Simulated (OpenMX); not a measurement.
# HfS2 (P-3m1) in OpenMX: notebook, part 2 of 2

OpenMX 3.8.5. Earlier steps stand in the parts before.

### 5 Single point, LDA, 23.62 Å³/atom (volume scaled by 1.02)

File HfS2.dat:

```
System.CurrrentDirectory             ./
System.Name                          HfS2
DATA.PATH                            ./DFT_DATA13
level.of.stdout                      1
level.of.fileout                     0
Species.Number                       2
<Definition.of.Atomic.Species
  Hf  Hf7.0-s3p2d2f1         Hf_CA13
  S   S7.0-s2p2d1f1          S_CA13
Definition.of.Atomic.Species>

Atoms.Number                         3
Atoms.SpeciesAndCoordinates.Unit     FRAC
<Atoms.SpeciesAndCoordinates
    1  Hf    0.0000000000    0.0000000000    0.0000000000   6.000  6.000
    2  S     0.3333333333    0.6666666667    0.2360479500   3.000  3.000
    3  S     0.6666666667    0.3333333333    0.7639520500   3.000  3.000
Atoms.SpeciesAndCoordinates>

Atoms.UnitVectors.Unit               Ang
<Atoms.UnitVectors
     3.6637686188    0.0000000000    0.0000000000
    -1.8318843094    3.1729166974    0.0000000000
     0.0000000000    0.0000000000    6.0956667015
Atoms.UnitVectors>

scf.XcType                           LDA
scf.SpinPolarization                 off
scf.ElectronicTemperature            580.226
scf.maxIter                          100
scf.EigenvalueSolver                 band
scf.Kgrid                            9 9 5
scf.Mixing.Type                      rmm-diisk
scf.Init.Mixing.Weight               0.05
scf.Min.Mixing.Weight                0.001
scf.Max.Mixing.Weight                0.3
scf.Mixing.History                   25
scf.Mixing.StartPulay                8
scf.criterion                        1.0e-8
MD.Type                              nomd
scf.Ngrid                            36 36 72
scf.energycutoff                     400.0
```

Launch:

```
$ openmx HfS2.dat -nt 1 > HfS2.std
```

It converged, with:

* Free energy: -2044.1897 eV
* Largest force: 0.329 eV/Å
* Band gap on the k mesh: 1.07 eV, indirect (least direct gap 1.79 eV)
* Mulliken charges: Hf +0.44; S -0.22 e

Caveat: Mulliken charges move with the basis; spin-orbit coupling is left out, which moves the levels of the heavy elements; an odd mesh through Γ misses points on the zone boundary, where band edges often lie; the basis of atomic orbitals isn't converged, which shifts pressures, moduli and gaps.

### 6 Single point, LDA, 22.23 Å³/atom (volume scaled by 0.96)

HfS2.dat, as its differences from that of step 5:

```diff
@@ -21,5 +21,5 @@
 <Atoms.UnitVectors
-     3.6637686188    0.0000000000    0.0000000000
-    -1.8318843094    3.1729166974    0.0000000000
-     0.0000000000    0.0000000000    6.0956667015
+     3.5904734989    0.0000000000    0.0000000000
+    -1.7952367494    3.1094412616    0.0000000000
+     0.0000000000    0.0000000000    5.9737205122
 Atoms.UnitVectors>
```

Potentials or basis: OpenMX 2013 LDA set, Hf7.0-s3p2d2f1, S7.0-s2p2d1f1, fixed grid of 36 × 36 × 72 points.

Launch:

```
$ openmx HfS2.dat -nt 1 > HfS2.std
```

It converged, with:

| Item | Value |
| --- | --- |
| Free energy | -2044.2595 eV |
| Largest force | 0.418 eV/Å |
| Band gap on the k mesh | 1.02 eV, indirect (least direct gap 1.78 eV) |
| Mulliken charges | Hf +0.41; S -0.20 e |

Caveat: Mulliken charges move with the basis; spin-orbit coupling is left out, which moves the levels of the heavy elements; an odd mesh through Γ misses points on the zone boundary, where band edges often lie; the basis of atomic orbitals isn't converged, which shifts pressures, moduli and gaps.

### 7 Single point, LDA, 24.08 Å³/atom (volume scaled by 1.04)

HfS2.dat, as its differences from that of step 6:

```diff
@@ -21,5 +21,5 @@
 <Atoms.UnitVectors
-     3.5904734989    0.0000000000    0.0000000000
-    -1.7952367494    3.1094412616    0.0000000000
-     0.0000000000    0.0000000000    5.9737205122
+     3.6875599907    0.0000000000    0.0000000000
+    -1.8437799954    3.1935206299    0.0000000000
+     0.0000000000    0.0000000000    6.1352500619
 Atoms.UnitVectors>
```

Launch:

```
$ openmx HfS2.dat -nt 1 > HfS2.std
```

Results (log left out):

```
Free energy            : -2044.1367 eV
Largest force          : 0.544 eV/Å
Band gap on the k mesh : 1.08 eV, indirect (least direct gap 1.79 eV)
Mulliken charges       : Hf +0.45; S -0.22 e
```

Caveat: Mulliken charges move with the basis; spin-orbit coupling is left out, which moves the levels of the heavy elements; an odd mesh through Γ misses points on the zone boundary, where band edges often lie; the basis of atomic orbitals isn't converged, which shifts pressures, moduli and gaps.

### 8 Single point, LDA, 21.77 Å³/atom (volume scaled by 0.94)

HfS2.dat, as its differences from that of step 7:

```diff
@@ -21,5 +21,5 @@
 <Atoms.UnitVectors
-     3.6875599907    0.0000000000    0.0000000000
-    -1.8437799954    3.1935206299    0.0000000000
-     0.0000000000    0.0000000000    6.1352500619
+     3.5653644711    0.0000000000    0.0000000000
+    -1.7826822356    3.0876962057    0.0000000000
+     0.0000000000    0.0000000000    5.9319448761
 Atoms.UnitVectors>
```

Launch:

```
$ openmx HfS2.dat -nt 1 > HfS2.std
```

It converged, with:

| Quantity | Value |
| --- | --- |
| Free energy | -2044.2473 eV |
| Largest force | 0.704 eV/Å |
| Band gap on the k mesh | 1.00 eV, indirect (least direct gap 1.78 eV) |
| Mulliken charges | Hf +0.40; S -0.20 e |

Caveat: Mulliken charges move with the basis; spin-orbit coupling is left out, which moves the levels of the heavy elements; an odd mesh through Γ misses points on the zone boundary, where band edges often lie; the basis of atomic orbitals isn't converged, which shifts pressures, moduli and gaps.

### 9 Single point, LDA, 24.55 Å³/atom (volume scaled by 1.06)

HfS2.dat, as its differences from that of step 8:

```diff
@@ -21,5 +21,5 @@
 <Atoms.UnitVectors
-     3.5653644711    0.0000000000    0.0000000000
-    -1.7826822356    3.0876962057    0.0000000000
-     0.0000000000    0.0000000000    5.9319448761
+     3.7110482672    0.0000000000    0.0000000000
+    -1.8555241336    3.2138620741    0.0000000000
+     0.0000000000    0.0000000000    6.1743291414
 Atoms.UnitVectors>
```

Potentials or basis: OpenMX 2013 LDA set, Hf7.0-s3p2d2f1, S7.0-s2p2d1f1, fixed grid of 36 × 36 × 72 points.

Launch:

```
$ openmx HfS2.dat -nt 1 > HfS2.std
```

The run converged. Its results:

* Free energy: -2044.0711 eV
* Largest force: 0.744 eV/Å
* Band gap on the k mesh: 1.09 eV, indirect (least direct gap 1.78 eV)
* Mulliken charges: Hf +0.45; S -0.23 e

Caveat: Mulliken charges move with the basis; spin-orbit coupling is left out, which moves the levels of the heavy elements; an odd mesh through Γ misses points on the zone boundary, where band edges often lie; the basis of atomic orbitals isn't converged, which shifts pressures, moduli and gaps.

### 10 Equation of state, LDA

Potentials or basis: OpenMX 2013 LDA set, Hf7.0-s3p2d2f1, S7.0-s2p2d1f1, fixed grid of 36 × 36 × 72 points.

This step only gathers the single runs of the series.

What came out:

```
Equilibrium volume                        : 22.29 Å³/atom
Bulk modulus at fixed shape and positions : 104 GPa
Pressure derivative of the bulk modulus   : 4.1
```

Energy against volume, from the lowest point:
```
volume (Å³/atom)  energy (meV/atom)
          21.768               4.08
          22.231               0.00
          22.694               2.25
          23.157              10.18
          23.620              23.29
          24.084              40.94
          24.547              62.81
```

Caveat: volumes in these bases differ from converged ones by about 1 %, for some elements by several; the cell was scaled at fixed shape and fractional positions, which overstates the stiffness of a crystal with free parameters, most of all of layers and chains; the basis of atomic orbitals isn't converged, which shifts pressures, moduli and gaps.

### 11 Comparison with measurements

Step 2. Against the measured gap of HfS2, 1.96 eV (indirect; quoted in “Stress-Tuned Optical Transitions in Layered 1T-MX2 (M= Hf, Zr, Sn; X= S, Se) Crystals”, 2022, arxiv:2210.12074), the calculated 1.03 eV is off by -0.93 eV. Spin-orbit coupling on Hf is left out. The value is that of LDA in an atomic basis (OpenMX 2013 LDA set, Hf7.0-s3p2d2f1, S7.0-s2p2d1f1, grid cutoff 400 Ry), whose error adds to the functional's,, without temperature or zero-point motion. Semilocal functionals fall short of measured gaps as a rule. The cell is a database's relaxed one, not the measured one, which moves gaps too.
